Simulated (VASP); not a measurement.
A run of VASP 6.6.1 is set up as follows.

Contents of INCAR:

```
AGGAC = 1.0
AGGAX = 1.0
ALDAC = 0.0
ALDAX = 1.0
ALGO = Fast
EDIFF = 1E-7
ENCUT = 520
GGA = B5
ISIF = 2
ISMEAR = -1
LASPH = T
LCHARG = F
LREAL = F
LWAVE = F
NBANDS = 48
NELM = 60
PREC = Accurate
SIGMA = 0.05
```

KPOINTS

```
k-points
0
Gamma
  6 6 2
```

Contents of POSCAR:

```
GaSe
1.0
    3.7420000000      0.0000000000      0.0000000000
   -1.8710000000      3.2406670610      0.0000000000
    0.0000000000      0.0000000000     15.9190000000
Se Ga
4 4
Direct
    0.6666666667      0.3333333333      0.4000000000
    0.3333333333      0.6666666667      0.9000000000
    0.6666666667      0.3333333333      0.1000000000
    0.3333333333      0.6666666667      0.6000000000
    0.6666666667      0.3333333333      0.8230000000
    0.3333333333      0.6666666667      0.3230000000
    0.6666666667      0.3333333333      0.6770000000
    0.3333333333      0.6666666667      0.1770000000
```

The input KPOINTS_OPT:

```
path GMKGALHA,LM,KH
20
line-mode
reciprocal
 0.0000000000  0.0000000000  0.0000000000  G
 0.5000000000  0.0000000000  0.0000000000  M

 0.5000000000  0.0000000000  0.0000000000  M
 0.3333333333  0.3333333333  0.0000000000  K

 0.3333333333  0.3333333333  0.0000000000  K
 0.0000000000  0.0000000000  0.0000000000  G

 0.0000000000  0.0000000000  0.0000000000  G
 0.0000000000  0.0000000000  0.5000000000  A

 0.0000000000  0.0000000000  0.5000000000  A
 0.5000000000  0.0000000000  0.5000000000  L

 0.5000000000  0.0000000000  0.5000000000  L
 0.3333333333  0.3333333333  0.5000000000  H

 0.3333333333  0.3333333333  0.5000000000  H
 0.0000000000  0.0000000000  0.5000000000  A

 0.5000000000  0.0000000000  0.5000000000  L
 0.5000000000  0.0000000000  0.0000000000  M

 0.3333333333  0.3333333333  0.0000000000  K
 0.3333333333  0.3333333333  0.5000000000  H
```

Potentials or basis: VASP PAW PBE potentials, release 64 (Se, Ga_d).

Launch:

```bash
$ cat potpaw_PBE.64/Se/POTCAR potpaw_PBE.64/Ga_d/POTCAR > POTCAR
$ mpirun -np 1 vasp_std > vasp.out
```

Problem. Estimate the band gap on the k mesh.

Solution. 1.17 eV, direct.

Problem. Estimate the largest force.

Solution. 1.212 eV/Å.

Stress tensor (GPa, compression positive):
```
6.08 0.00 0.00
0.00 6.08 0.00
0.00 0.00 7.63
```

Caveat: the PAW data sets were made with another functional, which shifts forces and pressure a little; this functional lacks dispersion, which binds the layers, so the pressure and a relaxed spacing across them are unreliable. BLYP gaps usually lie below the measured ones, often by a third to a half.

Run time: the BLYP band structure behind this (8 atoms in its input) took 13 min of wall time on one MPI rank of AMD EPYC 9R45 (Zen 5). The host was shared, so the time is rough.
